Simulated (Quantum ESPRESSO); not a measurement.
# TaS2 (P-3m1) in Quantum ESPRESSO: a series of runs, part 2 of 2

Quantum ESPRESSO 7.5.

## Step 3: Band structure, revPBE

Contents of pw.in:

```
&CONTROL
  calculation = 'scf'
  prefix = 'pwscf'
  outdir = './tmp'
  pseudo_dir = './pseudo'
  tprnfor = .true.
  tstress = .true.
  disk_io = 'low'
/
&SYSTEM
  ibrav = 0
  nat = 3
  ntyp = 2
  ecutwfc = 58
  nbnd = 19
  input_dft = 'revpbe'
  occupations = 'smearing'
  smearing = 'fd'
  degauss = 0.00367493
/
&ELECTRONS
  conv_thr = 6d-10
  electron_maxstep = 120
  mixing_beta = 0.5
/
ATOMIC_SPECIES
Ta   180.9479 Ta.upf
S     32.0600 S.upf
CELL_PARAMETERS bohr
   6.3305825175    0.0000000000    0.0000000000
  -3.1652912587    5.4824452809    0.0000000000
   0.0000000000    0.0000000000   11.0737950903
ATOMIC_POSITIONS bohr
Ta     0.0000000000    0.0000000000    0.0000000000
S      3.1652912591    1.8274817601    8.3053463177
S     -0.0000000003    3.6549635208    2.7684487726
K_POINTS automatic
9 9 5 0 0 0
```

Contents of bands.in:

```
&CONTROL
  calculation = 'bands'
  prefix = 'pwscf'
  outdir = './tmp'
  pseudo_dir = './pseudo'
  disk_io = 'low'
  verbosity = 'high'
/
&SYSTEM
  ibrav = 0
  nat = 3
  ntyp = 2
  ecutwfc = 58
  nbnd = 19
  input_dft = 'revpbe'
  occupations = 'smearing'
  smearing = 'fd'
  degauss = 0.00367493
/
&ELECTRONS
  conv_thr = 1d-08
  electron_maxstep = 120
  mixing_beta = 0.5
  diago_full_acc = .true.
/
ATOMIC_SPECIES
Ta   180.9479 Ta.upf
S     32.0600 S.upf
CELL_PARAMETERS bohr
   6.3305825175    0.0000000000    0.0000000000
  -3.1652912587    5.4824452809    0.0000000000
   0.0000000000    0.0000000000   11.0737950903
ATOMIC_POSITIONS bohr
Ta     0.0000000000    0.0000000000    0.0000000000
S      3.1652912591    1.8274817601    8.3053463177
S     -0.0000000003    3.6549635208    2.7684487726
K_POINTS crystal
60
 0.0000000000  0.0000000000  0.0000000000 1
 0.0625000000  0.0000000000  0.0000000000 1
 0.1250000000  0.0000000000  0.0000000000 1
 0.1875000000  0.0000000000  0.0000000000 1
 0.2500000000  0.0000000000  0.0000000000 1
 0.3125000000  0.0000000000  0.0000000000 1
 0.3750000000  0.0000000000  0.0000000000 1
 0.4375000000  0.0000000000  0.0000000000 1
 0.5000000000  0.0000000000  0.0000000000 1
 0.4583333333  0.0833333333  0.0000000000 1
 0.4166666667  0.1666666667  0.0000000000 1
 0.3750000000  0.2500000000  0.0000000000 1
 0.3333333333  0.3333333333  0.0000000000 1
 0.2962962963  0.2962962963  0.0000000000 1
 0.2592592593  0.2592592593  0.0000000000 1
 0.2222222222  0.2222222222  0.0000000000 1
 0.1851851852  0.1851851852  0.0000000000 1
 0.1481481481  0.1481481481  0.0000000000 1
 0.1111111111  0.1111111111  0.0000000000 1
 0.0740740741  0.0740740741  0.0000000000 1
 0.0370370370  0.0370370370  0.0000000000 1
 0.0000000000  0.0000000000  0.0000000000 1
 0.0000000000  0.0000000000  0.1250000000 1
 0.0000000000  0.0000000000  0.2500000000 1
 0.0000000000  0.0000000000  0.3750000000 1
 0.0000000000  0.0000000000  0.5000000000 1
 0.0625000000  0.0000000000  0.5000000000 1
 0.1250000000  0.0000000000  0.5000000000 1
 0.1875000000  0.0000000000  0.5000000000 1
 0.2500000000  0.0000000000  0.5000000000 1
 0.3125000000  0.0000000000  0.5000000000 1
 0.3750000000  0.0000000000  0.5000000000 1
 0.4375000000  0.0000000000  0.5000000000 1
 0.5000000000  0.0000000000  0.5000000000 1
 0.4666666667  0.0666666667  0.5000000000 1
 0.4333333333  0.1333333333  0.5000000000 1
 0.4000000000  0.2000000000  0.5000000000 1
 0.3666666667  0.2666666667  0.5000000000 1
 0.3333333333  0.3333333333  0.5000000000 1
 0.3030303030  0.3030303030  0.5000000000 1
 0.2727272727  0.2727272727  0.5000000000 1
 0.2424242424  0.2424242424  0.5000000000 1
 0.2121212121  0.2121212121  0.5000000000 1
 0.1818181818  0.1818181818  0.5000000000 1
 0.1515151515  0.1515151515  0.5000000000 1
 0.1212121212  0.1212121212  0.5000000000 1
 0.0909090909  0.0909090909  0.5000000000 1
 0.0606060606  0.0606060606  0.5000000000 1
 0.0303030303  0.0303030303  0.5000000000 1
 0.0000000000  0.0000000000  0.5000000000 1
 0.5000000000  0.0000000000  0.5000000000 1
 0.5000000000  0.0000000000  0.3750000000 1
 0.5000000000  0.0000000000  0.2500000000 1
 0.5000000000  0.0000000000  0.1250000000 1
 0.5000000000  0.0000000000  0.0000000000 1
 0.3333333333  0.3333333333  0.0000000000 1
 0.3333333333  0.3333333333  0.1250000000 1
 0.3333333333  0.3333333333  0.2500000000 1
 0.3333333333  0.3333333333  0.3750000000 1
 0.3333333333  0.3333333333  0.5000000000 1
```

Potentials or basis: PseudoDojo 0.4.1 SR PBE standard.

Command:

```
> OMP_NUM_THREADS=1 pw.x -in pw.in > pw.out
> OMP_NUM_THREADS=1 pw.x -in bands.in > bands.out
```

pw.out:

```text
This program is part of the open-source Quantum ESPRESSO suite
     for quantum simulation of materials; please cite
         "P. Giannozzi et al., J. Phys.:Condens. Matter 21 395502 (2009);
         "P. Giannozzi et al., J. Phys.:Condens. Matter 29 465901 (2017);
         "P. Giannozzi et al., J. Chem. Phys. 152 154105 (2020);
     in publications or presentations arising from this work. More details at

     IMPORTANT: XC functional enforced from input :
     Exchange-correlation= REVPBE
                           (   1   4   4   4   0   0   0)
     Any further DFT definition will be discarded
     Please, verify this is what you really want

     Message from routine setup:
     using ibrav=0 with symmetry is DISCOURAGED, use correct ibrav instead

     G-vector sticks info
     --------------------
     sticks:   dense  smooth     PW     G-vecs:    dense   smooth      PW
     Sum         649     649    199                22937    22937    3755

     Using Slab Decomposition

     bravais-lattice index     =            0
     lattice parameter (alat)  =       6.3306  a.u.
     unit-cell volume          =     384.3390 (a.u.)^3
     number of atoms/cell      =            3
     number of atomic types    =            2
     number of electrons       =        25.00
     number of Kohn-Sham states=           19
     kinetic-energy cutoff     =      58.0000  Ry
     charge density cutoff     =     232.0000  Ry
     scf convergence threshold =      6.0E-10
     mixing beta               =       0.5000
     number of iterations used =            8  plain     mixing
     Exchange-correlation= REVPBE
[... 111 lines left out ...]
     starting charge      24.9990, renormalised to      25.0000
     Starting wfcs are   18 randomized atomic wfcs +    1 random wfcs

     Self-consistent Calculation

     iteration #  1     ecut=    58.00 Ry     beta= 0.50
     Davidson diagonalization with overlap
     ethr =  1.00E-02,  avg # of iterations =  5.1

     Threshold (ethr) on eigenvalues was too large:
     Diagonalizing with lowered threshold

     Davidson diagonalization with overlap
     ethr =  5.33E-04,  avg # of iterations =  1.9

     total energy              =    -174.59659454 Ry
     estimated scf accuracy    <       0.14100088 Ry
[... 57 lines left out ...]
     iteration # 10     ecut=    58.00 Ry     beta= 0.50
     Davidson diagonalization with overlap
     ethr =  1.03E-11,  avg # of iterations =  2.1

     End of self-consistent calculation

          k = 0.0000 0.0000 0.0000 (  2901 PWs)   bands (ev):

   -58.1569 -24.6089 -24.5746 -24.5746  -4.4606  -2.3943   3.7416   6.4323
     6.4323   9.3277   9.8699   9.8699  10.7598  10.7598  11.0224  14.7881
    14.7881  15.9043  16.3638
[... 291 lines left out ...]
   -58.1429 -24.8274 -24.7161 -24.5455  -2.5320  -2.2058   4.4377   5.2064
     6.1606   6.6449   7.0519   7.6599  11.2312  12.2438  13.2222  14.7452
    16.6679  17.2552  18.0921

     the Fermi energy is    10.7208 ev

!    total energy              =    -174.62939814 Ry
     estimated scf accuracy    <          4.4E-11 Ry
     smearing contrib. (-TS)   =      -0.00108880 Ry
     internal energy E=F+TS    =    -174.62830934 Ry

     The total energy is F=E-TS. E is the sum of the following terms:
     one-electron contribution =     -61.84842120 Ry
     hartree contribution      =      40.43922939 Ry
     xc contribution           =     -42.51473131 Ry
     ewald contribution        =    -110.70438622 Ry

     convergence has been achieved in  10 iterations

     Forces acting on atoms (cartesian axes, Ry/au):

     atom    1 type  1   force =     0.00000000    0.00000000    0.00000000
     atom    2 type  2   force =     0.00000000    0.00000000   -0.04840210
     atom    3 type  2   force =     0.00000000    0.00000000    0.04840210

     Total force =     0.068451     Total SCF correction =     0.000011

     Computing stress (Cartesian axis) and pressure

          total   stress  (Ry/bohr**3)                   (kbar)     P=      107.91
   0.00062248  -0.00000000  -0.00000000           91.57       -0.00       -0.00
  -0.00000000   0.00062248  -0.00000000           -0.00       91.57       -0.00
  -0.00000000  -0.00000000   0.00095577           -0.00       -0.00      140.60

=------------------------------------------------------------------------------=
   JOB DONE.
=------------------------------------------------------------------------------=
```

Results:

* Free energy: -2375.9540 eV
* Pressure: 10.8 GPa
* Largest force: 1.244 eV/Å
* Band gap on the k mesh: none (metal or under the smearing width)

Forces in eV/Å, atoms in the order of the input:
```
Ta   0.000  0.000  0.000
S    0.000  0.000 -1.244
S    0.000  0.000  1.244
```

Levels at the corners of the path, in eV from the Fermi level:
| point | band 9 | band 10 | band 11 | band 12 | band 13 | band 14 | band 15 | band 16 |
| --- | --- | --- | --- | --- | --- | --- | --- | --- |
| Γ | -4.29 | -1.39 | -0.85 | -0.85 | 0.04 | 0.04 | 0.30 | 4.07 |
| M | -4.52 | -4.13 | -3.48 | -2.31 | -0.81 | 2.47 | 3.02 | 4.58 |
| K | -5.52 | -3.84 | -3.84 | -3.23 | 1.19 | 2.13 | 2.13 | 4.22 |
| Γ | -4.29 | -1.39 | -0.85 | -0.85 | 0.04 | 0.04 | 0.30 | 4.07 |
| A | -4.26 | -3.56 | -0.99 | -0.99 | 0.01 | 0.01 | 1.23 | 4.48 |
| L | -4.41 | -4.26 | -2.30 | -2.04 | -1.23 | 2.46 | 3.01 | 4.47 |
| H | -5.50 | -3.80 | -3.58 | -3.58 | 1.27 | 1.48 | 1.48 | 5.09 |
| A | -4.26 | -3.56 | -0.99 | -0.99 | 0.01 | 0.01 | 1.23 | 4.48 |
| L | -4.41 | -4.26 | -2.30 | -2.04 | -1.23 | 2.46 | 3.01 | 4.47 |
| M | -4.52 | -4.13 | -3.48 | -2.31 | -0.81 | 2.47 | 3.02 | 4.58 |
| K | -5.52 | -3.84 | -3.84 | -3.23 | 1.19 | 2.13 | 2.13 | 4.22 |
| H | -5.50 | -3.80 | -3.58 | -3.58 | 1.27 | 1.48 | 1.48 | 5.09 |

Caveat: the potentials were made for another functional, which shifts forces and pressure; spin-orbit coupling is left out, which moves the levels of the heavy elements; this functional lacks dispersion, which binds the layers, so the pressure and a relaxed spacing across them are unreliable.

## Step 4: Band structure, LDA

Changes to pw.in since step 3:

```diff
@@ -13,5 +13,5 @@
   ntyp = 2
-  ecutwfc = 58
+  ecutwfc = 36
+  ecutrho = 216
   nbnd = 19
-  input_dft = 'revpbe'
   occupations = 'smearing'
@@ -26,4 +26,4 @@
 ATOMIC_SPECIES
-Ta   180.9479 Ta.upf
-S     32.0600 S.upf
+Ta   180.9479 Ta.LDA_PW-JTH.UPF
+S     32.0600 S.LDA_PW-JTH.UPF
 CELL_PARAMETERS bohr
```

Changes to bands.in since step 3:

```diff
@@ -12,5 +12,5 @@
   ntyp = 2
-  ecutwfc = 58
+  ecutwfc = 36
+  ecutrho = 216
   nbnd = 19
-  input_dft = 'revpbe'
   occupations = 'smearing'
@@ -26,4 +26,4 @@
 ATOMIC_SPECIES
-Ta   180.9479 Ta.upf
-S     32.0600 S.upf
+Ta   180.9479 Ta.LDA_PW-JTH.UPF
+S     32.0600 S.LDA_PW-JTH.UPF
 CELL_PARAMETERS bohr
```

Potentials or basis: JTH 2.0 LDA.

Command:

```
> OMP_NUM_THREADS=1 pw.x -in pw.in > pw.out
> OMP_NUM_THREADS=1 pw.x -in bands.in > bands.out
```

The run converged. Its results:

```
Free energy            : -11383.0619 eV
Pressure               : 1.2 GPa
Largest force          : 0.773 eV/Å
Band gap on the k mesh : none (metal or under the smearing width)
```

Forces on the atoms (eV/Å):
```
Ta   0.000  0.000  0.000
S    0.000  0.000 -0.773
S    0.000  0.000  0.773
```

Stress tensor (GPa, compression positive):
```
-0.51  0.00  0.00
 0.00 -0.51  0.00
 0.00  0.00  4.52
```

Levels at the corners of the path, in eV from the Fermi level:
| point | band 9 | band 10 | band 11 | band 12 | band 13 | band 14 | band 15 | band 16 |
| --- | --- | --- | --- | --- | --- | --- | --- | --- |
| Γ | -4.21 | -1.26 | -0.71 | -0.71 | 0.01 | 0.01 | 0.25 | 4.11 |
| M | -4.47 | -4.04 | -3.41 | -2.19 | -0.80 | 2.41 | 2.96 | 4.41 |
| K | -5.47 | -3.75 | -3.75 | -3.12 | 1.14 | 2.14 | 2.14 | 4.14 |
| Γ | -4.21 | -1.26 | -0.71 | -0.71 | 0.01 | 0.01 | 0.25 | 4.11 |
| A | -4.18 | -3.56 | -0.85 | -0.85 | -0.02 | -0.02 | 1.24 | 4.53 |
| L | -4.34 | -4.18 | -2.16 | -1.90 | -1.25 | 2.41 | 2.95 | 4.36 |
| H | -5.44 | -3.74 | -3.48 | -3.48 | 1.22 | 1.44 | 1.44 | 5.09 |
| A | -4.18 | -3.56 | -0.85 | -0.85 | -0.02 | -0.02 | 1.24 | 4.53 |
| L | -4.34 | -4.18 | -2.16 | -1.90 | -1.25 | 2.41 | 2.95 | 4.36 |
| M | -4.47 | -4.04 | -3.41 | -2.19 | -0.80 | 2.41 | 2.96 | 4.41 |
| K | -5.47 | -3.75 | -3.75 | -3.12 | 1.14 | 2.14 | 2.14 | 4.14 |
| H | -5.44 | -3.74 | -3.48 | -3.48 | 1.22 | 1.44 | 1.44 | 5.09 |

Caveat: the cutoff is low for these files, which shifts pressure and relaxed volume; spin-orbit coupling is left out, which moves the levels of the heavy elements.

## Step 5: The runs side by side

| level | potentials or basis | cutoff (eV) | form of the LDA correlation | gap on the mesh (eV) | pressure (GPa) | largest force (eV/Å) |
| --- | --- | --- | --- | --- | --- | --- |
| RPBE | PseudoDojo 0.4.1 SR PBE standard | 789 | - | none | 11.5 | 1.26 |
| revPBE | PseudoDojo 0.4.1 SR PBE standard | 789 | - | none | 10.8 | 1.24 |
| LDA | JTH 2.0 LDA | 490 | PW92 | none | 1.2 | 0.77 |

Alike in all rows: task band structure; no spin polarisation; cell as given; k mesh 9 × 9 × 5; smearing fermi-dirac 0.05 eV.

Caveats: spin-orbit coupling is left out, which moves the levels of the heavy elements; the potentials were made for another functional, which shifts forces and pressure (some runs); this functional lacks dispersion, which binds the layers, so the pressure and a relaxed spacing across them are unreliable (some runs); the cutoff is low for these files, which shifts pressure and relaxed volume (some runs).

Total energies depend on the potentials used, so only differences within one code and one set of settings carry meaning.
